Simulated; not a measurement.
MnNi3 (Pm-3m); spiral at q = 0.

```
CELL_PARAMETERS angstrom
3.59300 0.00000 0.00000
0.00000 3.59300 0.00000
0.00000 0.00000 3.59300
ATOMIC_POSITIONS crystal
Mn 0.00000 0.00000 0.00000
Ni 0.00000 0.50000 0.50000
Ni 0.50000 0.00000 0.50000
Ni 0.50000 0.50000 0.00000
```

The source of the geometry is a structure as deposited in COD; atoms and cell stay fixed.

Functional, mesh and filling: PBE, 8×8×8 k mesh, Fermi–Dirac smearing of 0.03 eV. PAW means the program on its default frozen-core files. Site moments are integrated in spheres about the atoms. Start moments (μB): Mn1 3.3, Ni2 0.6, Ni3 0.6, Ni4 0.6.

Iteration by iteration:

```tsv
iteration	Harris–Foulkes energy less the last (meV)	density residual (eV)	∫|m| (μB)
1	-181.569	1.2e+01	3.5925
2	-700.040	1.4e+01	5.1806
3	118.605	5.7e-02	4.9044
4	76.004	1.1e-01	4.9394
5	52.391	6.3e-02	5.1368
6	44.692	1.4e-02	5.2572
7	32.001	2.9e-03	5.2897
8	17.407	5.9e-04	5.3176
9	-3.061	4.9e-02	5.4620
10	2.140	3.4e-03	5.3822
11	-0.001	5.4e-04	5.4618
12	0.003	4.2e-05	5.4675
13	-0.002	5.9e-05	5.4703
14	-0.001	9.9e-06	5.4698
15	0.000	2.8e-07	5.4692
16	0.000	3.6e-08	5.4693
```

Site moments (μB): Mn1 3.26, Ni2 0.60, Ni3 0.60, Ni4 0.60. Cell moment 5.04 μB in the turning frame.

The runs typed with the search for lower states off end where their start leads. None of this fixes the real material's magnetic order: only patterns that fit the cell were computed, without spin fluctuations and on one mesh and smearing, with a functional that can overstate moments.

Cost: the run behind this (4 atoms in its input) took 15 s of wall time on 2 threads of Intel Xeon 6975P-C (Granite Rapids), with a peak memory of 0.63 GiB. Launch command: `dft run input.yaml --threads 2 --pin off --max-ram 6144MiB --backend cpu --events-out ev --progress --plain --runs-dir out`. The host was shared, and the program was a development build.
